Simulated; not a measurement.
# Na3AuS2: properties at the relaxed cell

The task, for Na3AuS2: get the carriers' masses, compare with the cell as listed and compute the optical spectrum.

Computed with an electronic-structure code (DFT PBE, scalar-relativistic, plane waves, PAW, unless a step's input says otherwise).

1 further run of the same task is left out (set aside as unsound or not needed).

## Step 1: The system as given

The structure is trigonal, space group R-3c (No. 167). Conventional cell: a = 7.719 Å, b = 7.719 Å, c = 16.753 Å, α = 90.00°, β = 90.00°, γ = 120.00°. Na (site symmetry 2) has 4 S at 2.88 to 2.93 Å and 2 Au at 3.11 Å as nearest neighbours. S (site symmetry 3) has 1 Au at 2.32 Å and 6 Na at 2.88 to 2.93 Å as nearest neighbours. Au (site symmetry -3) has 2 S at 2.32 Å as nearest neighbours.

Structure file:

```cif
data_structure
_symmetry_space_group_name_H-M 'P 1'
_symmetry_Int_Tables_number 1
_cell_length_a 7.1446
_cell_length_b 7.1446
_cell_length_c 7.1446
_cell_angle_alpha 65.394
_cell_angle_beta 65.394
_cell_angle_gamma 65.394
_cell_volume 288.15
loop_
_atom_site_label
_atom_site_type_symbol
_atom_site_fract_x
_atom_site_fract_y
_atom_site_fract_z
_atom_site_occupancy
Na1 Na 0.96619 0.53381 0.25000 1
Na2 Na 0.25000 0.96619 0.53381 1
Na3 Na 0.53381 0.25000 0.96619 1
Na4 Na 0.03381 0.46619 0.75000 1
Na5 Na 0.75000 0.03381 0.46619 1
Na6 Na 0.46619 0.75000 0.03381 1
S1 S 0.13850 0.13850 0.13850 1
S2 S 0.36150 0.36150 0.36150 1
S3 S 0.86150 0.86150 0.86150 1
S4 S 0.63850 0.63850 0.63850 1
Au1 Au 0.00000 0.00000 0.00000 1
Au2 Au 0.50000 0.50000 0.50000 1
```

It is the result of an earlier relaxation at this level (volume 24.01 Å³/atom; gap on the mesh: 2.31 eV).

## Step 2: Band edges anywhere in the zone

Input file input.yaml:

```yaml
crystal:
  lattice:
    - [3.8595028604, 2.2282850154, 5.5843221178]
    - [-3.8595028604, 2.2282850154, 5.5843221178]
    - [0.0, -4.4565700308, 5.5843221178]
  atoms:
    - { symbol: Na, position: [0.9661880342, 0.5338119658, 0.25] }
    - { symbol: Na, position: [0.25, 0.9661880342, 0.5338119658] }
    - { symbol: Na, position: [0.5338119658, 0.25, 0.9661880342] }
    - { symbol: Na, position: [0.0338119658, 0.4661880342, 0.75] }
    - { symbol: Na, position: [0.75, 0.0338119658, 0.4661880342] }
    - { symbol: Na, position: [0.4661880342, 0.75, 0.0338119658] }
    - { symbol: S, position: [0.1385028227, 0.1385028227, 0.1385028227] }
    - { symbol: S, position: [0.3614971773, 0.3614971773, 0.3614971773] }
    - { symbol: S, position: [0.8614971773, 0.8614971773, 0.8614971773] }
    - { symbol: S, position: [0.6385028227, 0.6385028227, 0.6385028227] }
    - { symbol: Au, position: [0.0, 0.0, 0.0] }
    - { symbol: Au, position: [0.5, 0.5, 0.5] }
basis:
  ecutwfc: 420
kpoints:
  mp_grid: { grid: [6, 6, 6] }
  band_path: { path: [VBM, CBM], npoints: 2 }
hamiltonian:
  xc: pbe
scf:
  occupations: { method: gaussian, width: 0.02 }
output:
  forces: false
  stress: false
  eigenvalues: true
checkpoint:
  read: start.run
  write: ck
  compress: false
  write_wavefunctions: false
  write_every: 100000
```

The run is started by

```sh
> dft run input.yaml --threads 2 --pin off --max-ram 5120MiB --backend cpu --events-out ev --progress --plain --runs-dir out
```

What it wrote (excerpt; [...] marks lines left out):

```text
[...]
SCF converged after 3 iterations
Free energy (F): -38836.456500 eV
[...]
E sigma→0 (E₀):  -38836.456500 eV
Fermi energy:    5.292078 eV
[...]
--- Band table (eV; the first three rows and the last of 32) ---
[...]
```

Wall time 54 s (2 threads of Arm Neoverse V2, shared host); peak memory 0.78 GiB.

start.run is the saved state of the run that this one goes on from.

## Step 3: Eigenvalues a small step from each edge

input.yaml: that of step 2 with these lines changed.

```diff
@@ -22,3 +22,2 @@
   mp_grid: { grid: [6, 6, 6] }
-  band_path: { path: [VBM, CBM], npoints: 2 }
 hamiltonian:
@@ -31,2 +30,35 @@
   eigenvalues: true
+  eigenstates:
+    kpoints:
+      - [0.0, 0.5, 0.5]
+      - [0.012285179, 0.487714821, 0.5]
+      - [-0.012285179, 0.512285179, 0.5]
+      - [0.007092851, 0.507092851, 0.485814297]
+      - [-0.007092851, 0.492907149, 0.514185703]
+      - [0.017775449, 0.517775449, 0.517775449]
+      - [-0.017775449, 0.482224551, 0.482224551]
+      - [0.013702337, 0.49632847, 0.489969193]
+      - [-0.013702337, 0.50367153, 0.510030807]
+      - [0.021256074, 0.503882207, 0.512569141]
+      - [-0.021256074, 0.496117793, 0.487430859]
+      - [0.017584544, 0.517584544, 0.502538334]
+      - [-0.017584544, 0.482415456, 0.497461666]
+      - [0.021450572, 0.507264869, 0.502072541]
+      - [-0.021450572, 0.492735131, 0.497927459]
+      - [0.0, 0.0, 0.0]
+      - [0.012285179, -0.012285179, 0.0]
+      - [-0.012285179, 0.012285179, 0.0]
+      - [0.007092851, 0.007092851, -0.014185703]
+      - [-0.007092851, -0.007092851, 0.014185703]
+      - [0.017775449, 0.017775449, 0.017775449]
+      - [-0.017775449, -0.017775449, -0.017775449]
+      - [0.013702337, -0.00367153, -0.010030807]
+      - [-0.013702337, 0.00367153, 0.010030807]
+      - [0.021256074, 0.003882207, 0.012569141]
+      - [-0.021256074, -0.003882207, -0.012569141]
+      - [0.017584544, 0.017584544, 0.002538334]
+      - [-0.017584544, -0.017584544, -0.002538334]
+      - [0.021450572, 0.007264869, 0.002072541]
+      - [-0.021450572, -0.007264869, -0.002072541]
+    e_range: [-3.806972, 3.806972]
 checkpoint:
```

The run is started by

```sh
> dft run input.yaml --threads 2 --pin off --max-ram 5120MiB --backend cpu --events-out ev --progress --plain --runs-dir out
```

What it wrote:

```text
Warning: checkpoint.read: basis.xc_grid differs: saved 2, current 1 (points along each axis for each point of the dense box; where the key is left out runs that use forces, runs that use the stress, dielectric runs by a finite field, finite-displacement phonons, runs of phonons.displacement_patterns under a GGA or a meta-GGA, phonons by method: dfpt, dielectric runs by the response, runs on support functions, runs on PAW files under a meta-GGA or a hybrid on one, runs at kind: all_electron or under a hybrid on a GGA, runs under a text's formulas of a gradient, and runs on PAW files that evaluate rPW86 or Becke's exchange or LYP's correlation can take a finer level, which can go by the root key accuracy; a number is taken as typed: the saved number, typed, holds this deck to the state's level, where the deck is accepted there); the SCF iterates at this deck's level from the saved density; a trajectory continued from that state goes on on another energy surface; basis.xc_grid: 2, typed and accepted, keeps it on the saved one
Warning: RAYON_NUM_THREADS=2 ignored (pool sized by the plan → 2); use --threads N
Engine: dft, aarch64-unknown-linux-gnu
Pseudopotentials: kind: paw
Pseudopotential: Na, paw, valence charge 9, recommended cutoff 420 eV (normal), Na.paw
Pseudopotential: S, paw, valence charge 6, recommended cutoff 420 eV (normal), S.paw
Pseudopotential: Au, paw, valence charge 19, recommended cutoff 420 eV (normal), Au.paw
Functional definition: PBE
  parameter kappa = 0.804
  parameter beta = 0.06672455060314922
  exchange = pbe_x(kappa = kappa, mu = beta*pi^2/3)
  correlation = pbe_c(beta = beta)
Crystal: 12 atoms, lattice volume = 288.153 Å³
Basis set: ecut = 420 eV, 5611 PW (Γ)
Bands: 70, of which v1, the nominal top of the filled ones, is band 58 counted from 1 (57 counted from 0)
Symmetry: 12 space group operations
Space group: R-3c (ITA 167), of the structure as read, at distance tolerance 6.6e-5 Å
k-points: 32 of 216
Non-local potential: Na, projectors of the file, l = 0: 3, l = 1: 2, l = 2: 1
Non-local potential: S, projectors of the file, l = 0: 2, l = 1: 2, l = 2: 2
Non-local potential: Au, projectors of the file, l = 0: 3, l = 1: 2, l = 2: 2, l = 3: 1
PAW form: soft (Blöchl's): semilocal exchange-correlation on the pseudo side does not see the compensation charge
PAW one-centre angular grid: Na, 110 points (default); XC on 64 Gauss nodes
PAW one-centre angular grid: S, 110 points (default); XC on 64 Gauss nodes
PAW one-centre angular grid: Au, 590 points (default); XC on 64 Gauss nodes
Initial density: read from a saved state, or passed on in memory by an earlier SCF of this step, an earlier step, the calling program or the single point that the run made first
Initial wavefunctions: pseudopotential atomic-orbital guess
Functional: x = pbe(κ = 0.804, μ = 0.2195149727645171), c = pbe(β = 0.06672455060314922)
iter 1 solved again at ethr=2.19e-7 eV; its pass at ethr=3.10e-3 eV (dr2=2.54e-4 eV) is discarded
SCF iter   1: F=—  HF=-38836.456241 eV  |F-HF|=—  |Δ(HF+E_count)|=         —  Δρ=2.32e-6  dr2=1.81e-8  ethr=2.19e-7  ⟨swp⟩=3.2  Hψ=14013  notcnv=0
eigensolver tolerance schedule: the retry pair's looser diagonalisation over-reported the residual by 14014.71 of it (diagonalisation noise at 100.32 of the residual, at the tolerance the schedule requests for it); recorded, not acted on — ethr = c·dr2/N_el stays at c = 1.0e-1
preconditioner: auto → Resta (q_TF=auto, 2.344 Å⁻¹)  ε∞=4.3  [insulator: Δε(μ)=2.307 eV  Ē_g=8.674 eV  σ=0.020 eV  W_gap=1.00  n_scr=58 (ndim 8)  ℏωp=15.8 eV  f_vac=0.097  D(μ)=0.00/eV (n_scr^D=0)  ε∞_Penn≈4.3]
SCF iter   2: F=—  HF=-38836.456500 eV  |F-HF|=—  |Δ(HF+E_count)|=   2.59e-4  Δρ=1.29e-6  dr2=4.69e-9  ethr=1.56e-11  ⟨swp⟩=6.4  Hψ=7291  notcnv=0
SCF iter   3: F=-38836.456500 eV  HF=-38836.456500 eV  |F-HF|=2.28e-9  |Δ(HF+E_count)|=   4.58e-9  Δρ=5.75e-7  dr2=1.32e-9  ethr=4.04e-12  ⟨swp⟩=1.0  Hψ=6242  notcnv=0
SCF 1 converged in 3 iterations: F = -38836.456500 eV  dr2 = 1.32e-9
NSCF: frozen V_eff on 30 k-points
SCF converged after 3 iterations
Free energy (F): -38836.456500 eV
Harris-Foulkes:  -38836.456500 eV  (|F-HF|=2.28e-9)
Internal energy: -38836.456500 eV  (E = F + TS)
E sigma→0 (E₀):  -38836.456500 eV
Fermi energy:    5.292078 eV
--- Per-component energies (eV) ---
  E_band       = -2233.400227
  E_kinetic    = 2365.754800
  E_local      = -14954.667327  (includes V_loc(G=0)·N_el)
  E_nonlocal   = 949.113355
  E_hartree    = 5796.508667
  E_xc         = -1081.719511
  E_vxc        = -1204.745693  (∫ρ·V_xc dr)
  E_paw        = -23392.902446  (= ΣΔE_a)
  E_vpaw       = -981.875482  (= ΣTr[D̂ρ^β])
  E_aug_tail   = 0.002603  (compensation charges beyond the density's cutoff)
  E_ewald      = -8518.546641
  E_smearing   = -0.000000  (= −TS)
  E_closure    = -0.000000  (closes the sum)
  Σ components = -38836.456500   (vs F -38836.456500, Δ=0.00e0)
--- Band table (eV; the first three rows and the last of 32) ---
  k-point 0: bands = ["-100.3202", "-100.3202", "-52.0069", "-52.0069", "-51.6514", "-51.6514", "-51.6514", "-51.6514", "-46.7507", "-46.7499", "-46.7499", "-46.7491", "-46.7491", "-46.7491", "-18.6942", "-18.6942", "-18.6938", "-18.6868", "-18.6868", "-18.6868", "-18.6768", "-18.6764", "-18.6760", "-18.6760", "-18.6670", "-18.6582", "-18.6582", "-18.6575", "-18.6575", "-18.6486", "-18.6486", "-18.6472", "-7.5354", "-7.2870", "-6.8605", "-6.7153", "-0.7308", "-0.2956", "0.3429", "0.3429", "0.3881", "0.3881", "1.3350", "1.3350", "1.3654", "1.3654", "1.6331", "1.6720", "1.9195", "2.5207", "2.5207", "2.9421", "3.1936", "3.1936", "3.3207", "3.3207", "3.6650", "3.6650", "6.4455", "7.2455", "7.2455", "8.3079", "8.3079", "9.0387", "9.7068", "10.3531", "10.3531", "11.0513", "11.7008", "11.7298"]
  k-point 1: bands = ["-100.3202", "-100.3202", "-52.0069", "-52.0069", "-51.6514", "-51.6514", "-51.6514", "-51.6514", "-46.7506", "-46.7499", "-46.7498", "-46.7492", "-46.7491", "-46.7491", "-18.6945", "-18.6942", "-18.6930", "-18.6875", "-18.6871", "-18.6869", "-18.6769", "-18.6763", "-18.6757", "-18.6730", "-18.6673", "-18.6586", "-18.6585", "-18.6577", "-18.6574", "-18.6501", "-18.6485", "-18.6475", "-7.5150", "-7.2975", "-6.8584", "-6.7306", "-0.7057", "-0.3316", "0.3447", "0.3601", "0.3862", "0.3963", "1.3346", "1.3348", "1.3599", "1.3621", "1.5957", "1.7096", "1.8663", "2.5152", "2.5813", "2.8497", "3.0978", "3.1819", "3.3282", "3.5101", "3.5975", "3.7299", "6.5713", "7.3793", "7.4567", "8.1758", "8.3017", "8.9129", "9.7476", "9.9586", "10.2487", "10.8740", "11.4044", "11.6964"]
  k-point 2: bands = ["-100.3202", "-100.3202", "-52.0069", "-52.0069", "-51.6514", "-51.6514", "-51.6514", "-51.6514", "-46.7505", "-46.7501", "-46.7497", "-46.7493", "-46.7491", "-46.7491", "-18.6944", "-18.6940", "-18.6916", "-18.6888", "-18.6877", "-18.6875", "-18.6757", "-18.6752", "-18.6748", "-18.6688", "-18.6678", "-18.6591", "-18.6590", "-18.6581", "-18.6573", "-18.6545", "-18.6484", "-18.6478", "-7.4609", "-7.3325", "-6.8455", "-6.7693", "-0.6361", "-0.4239", "0.3492", "0.3670", "0.4112", "0.4216", "1.3340", "1.3350", "1.3519", "1.3557", "1.5240", "1.5995", "1.9936", "2.5761", "2.6125", "2.7408", "2.9558", "3.1152", "3.3479", "3.4611", "3.7906", "3.8299", "6.9791", "7.6962", "7.8888", "7.9719", "8.2494", "8.5592", "9.5046", "9.7618", "10.1708", "10.4477", "10.6785", "11.0477"]
  k-point 31: bands = ["-100.3202", "-100.3202", "-52.0069", "-52.0069", "-51.6514", "-51.6514", "-51.6514", "-51.6514", "-46.7499", "-46.7499", "-46.7495", "-46.7495", "-46.7495", "-46.7495", "-18.6909", "-18.6909", "-18.6904", "-18.6904", "-18.6904", "-18.6904", "-18.6719", "-18.6719", "-18.6631", "-18.6631", "-18.6631", "-18.6631", "-18.6615", "-18.6615", "-18.6571", "-18.6571", "-18.6571", "-18.6571", "-7.3229", "-7.3229", "-6.8961", "-6.8961", "-0.4939", "-0.4939", "0.4447", "0.4447", "0.4447", "0.4447", "1.2949", "1.2949", "1.2949", "1.2949", "1.5622", "1.5622", "2.3882", "2.3882", "2.3882", "2.3882", "2.5178", "2.5178", "3.9864", "3.9864", "3.9864", "3.9864", "8.1130", "8.1130", "8.1757", "8.1757", "8.1757", "8.1757", "8.8542", "8.8542", "10.2067", "10.2067", "10.2067", "10.2067"]
```

Wall time 28 s (2 threads of Arm Neoverse V2, shared host); peak memory 0.78 GiB.

The search puts the valence top at k = (0.000, 0.500, 0.500) and the conduction bottom at (0.000, 0.000, 0.000), 2.31 eV apart.

Effective masses from the curvature, by central differences over 0.02 1/Å, in electron masses along Cartesian directions (n/a: flat, of the wrong sign, or not an extremum):

| carrier | band | x | y | z | [110] | [101] | [011] | [111] |
| --- | --- | --- | --- | --- | --- | --- | --- | --- |
| hole | 58 | 2.10 | 1.37 | 0.81 | 2.60 | 1.84 | 1.25 | 2.95 |
| electron | 59 | 2.99 | 2.99 | 0.18 | 2.99 | 0.33 | 0.33 | 0.47 |

Spin-orbit coupling is left out. With atoms this heavy it splits and remixes the bands at the edges, so these masses, of holes above all, would change.

## Step 4: Back to the database's cell

Input file input.yaml:

```yaml
crystal:
  lattice:
    - [3.8115, 2.200570551, 5.5573333333]
    - [-3.8115, 2.200570551, 5.5573333333]
    - [0.0, -4.401141102, 5.5573333333]
  atoms:
    - { symbol: Na, position: [0.97, 0.53, 0.25] }
    - { symbol: Na, position: [0.25, 0.97, 0.53] }
    - { symbol: Na, position: [0.53, 0.25, 0.97] }
    - { symbol: Na, position: [0.03, 0.47, 0.75] }
    - { symbol: Na, position: [0.75, 0.03, 0.47] }
    - { symbol: Na, position: [0.47, 0.75, 0.03] }
    - { symbol: S, position: [0.138, 0.138, 0.138] }
    - { symbol: S, position: [0.362, 0.362, 0.362] }
    - { symbol: S, position: [0.862, 0.862, 0.862] }
    - { symbol: S, position: [0.638, 0.638, 0.638] }
    - { symbol: Au, position: [0.0, 0.0, 0.0] }
    - { symbol: Au, position: [0.5, 0.5, 0.5] }
basis:
  ecutwfc: 420
kpoints:
  mp_grid: { grid: [6, 6, 6] }
hamiltonian:
  xc: pbe
scf:
  occupations: { method: gaussian, width: 0.02 }
output:
  forces: true
  stress: true
  eigenvalues: true
  populations: true
```

The run is started by

```sh
> dft run input.yaml --threads 2 --pin off --max-ram 5120MiB --backend cpu --events-out ev --progress --plain --runs-dir out
```

What it wrote (excerpt; [...] marks lines left out):

```text
Warning: RAYON_NUM_THREADS=2 ignored (pool sized by the plan → 2); use --threads N
[...]
[... 5 set-up lines as earlier in the session ...]
[...]
Crystal: 12 atoms, lattice volume = 279.672 Å³
Basis set: ecut = 420 eV, 5437 PW (Γ), exchange–correlation on 96×96×96 points (8 copies of the dense FFT grid, shifted against one another)
Bands: 70, of which v1, the nominal top of the filled ones, is band 58 counted from 1 (57 counted from 0)
[... 1 set-up line as earlier in the session ...]
Space group: R-3c (ITA 167), of the structure as read, at distance tolerance 6.5e-5 Å
k-points: 32 of 216
[...]
  atom   3  Na     0.02759823     0.04780154     0.00000000
  atom   4  Na     0.05519646    -0.00000000     0.00000000
  atom   5  Na    -0.02759823     0.04780154     0.00000000
  atom   6  Na    -0.02759823    -0.04780154     0.00000000
  atom   7  S     -0.00000000     0.00000000     0.19033618
  atom   8  S     -0.00000000    -0.00000000    -0.19033618
[...]
--- Stress (GPa, compression-positive) ---
        0.795860      -0.000000      -0.000000
        0.000000       0.795860       0.000000
       -0.000000       0.000000       1.763832
  P = ⅓ Tr σ = 1.1185 GPa (11.185 kbar)
--- Band table (eV; the first three rows and the last of 32) ---
[...]
--- Löwdin populations: 12 sites ---
  site symbol       q [e]
     0     Na      8.3839
     1     Na      8.3839
     2     Na      8.3839
     3     Na      8.3839
     4     Na      8.3839
     5     Na      8.3839
     6      S      6.9307
     7      S      6.9307
     8      S      6.9307
     9      S      6.9307
    10     Au     18.7525
    11     Au     18.7525
  spilling = 0.004042 (of n_electrons = 116.000000)
```

Wall time 19 s (2 threads of Arm Neoverse V2, shared host); peak memory 0.81 GiB.

Site by site:

| atom | Löwdin electrons |
| --- | --- |
| Na1 | 8.38 |
| Na2 | 8.38 |
| Na3 | 8.38 |
| Na4 | 8.38 |
| Na5 | 8.38 |
| Na6 | 8.38 |
| S7 | 6.93 |
| S8 | 6.93 |
| S9 | 6.93 |
| S10 | 6.93 |
| Au11 | 18.75 |
| Au12 | 18.75 |

The Löwdin counts miss 0.47 of the 116 electrons, which the atomic orbitals do not span, so they are no charges.

## Step 5: The listed cell with its atoms relaxed

input.yaml: that of step 4 with these lines changed.

```diff
@@ -30,2 +30,5 @@
   eigenvalues: true
-  populations: true
+relax:
+  adjacent_minimum: "off"
+  f_tol: 0.01
+  max_steps: 40
```

The run is started by

```sh
> dft run input.yaml --threads 2 --pin off --max-ram 5120MiB --backend cpu --events-out ev --progress --plain --runs-dir out
```

What it wrote (excerpt; [...] marks lines left out):

```text
[...]
relax step   3: F+E_penalty+E_count = -38836.43471006 eV  Δ(F+E_penalty+E_count) = -3.034e-4 eV  max|allowed force component| = 2.237e-3 eV/Å  Δτ_max = 0.0063 Å  (6 SCF iters, accepted)
SCF converged after 6 iterations
Free energy (F): -38836.434710 eV
[...]
E sigma→0 (E₀):  -38836.434710 eV
Fermi energy:    5.572943 eV
[...]
--- Forces (eV/Å), atoms counted from 1 ---
  atom   1  Na    -0.00091544    -0.00000000    -0.00000000
  atom   2  Na     0.00045772    -0.00079279     0.00000000
  atom   3  Na     0.00045772     0.00079279     0.00000000
  atom   4  Na     0.00091544     0.00000000     0.00000000
  atom   5  Na    -0.00045772     0.00079279     0.00000000
  atom   6  Na    -0.00045772    -0.00079279     0.00000000
  atom   7  S     -0.00000000     0.00000000    -0.00223679
  atom   8  S      0.00000000    -0.00000000     0.00223679
[...]
  atoms:
    - { symbol: Na, position: [0.9661359514399808, 0.5338640485600192, 0.2500000000000001] }
    - { symbol: Na, position: [0.25000000000000006, 0.9661359514399808, 0.5338640485600192] }
    - { symbol: Na, position: [0.5338640485600192, 0.25, 0.9661359514399809] }
    - { symbol: Na, position: [0.03386404856001912, 0.4661359514399807, 0.75] }
    - { symbol: Na, position: [0.75, 0.03386404856001912, 0.46613595143998077] }
    - { symbol: Na, position: [0.46613595143998077, 0.75, 0.03386404856001907] }
    - { symbol: S, position: [0.1389696594546226, 0.1389696594546226, 0.1389696594546226] }
    - { symbol: S, position: [0.36103034054537736, 0.36103034054537736, 0.36103034054537736] }
    - { symbol: S, position: [0.8610303405453775, 0.8610303405453775, 0.8610303405453775] }
    - { symbol: S, position: [0.6389696594546226, 0.6389696594546226, 0.6389696594546226] }
    - { symbol: Au, position: [-3.244300382051327e-20, 1.0030290037165197e-19, -6.460833053478807e-20] }
    - { symbol: Au, position: [0.5, 0.5, 0.5] }
```

Run time: 52 s. Hardware: 2 threads of Arm Neoverse V2, shared host; peak memory 0.82 GiB.

[end of part 1 of 2]
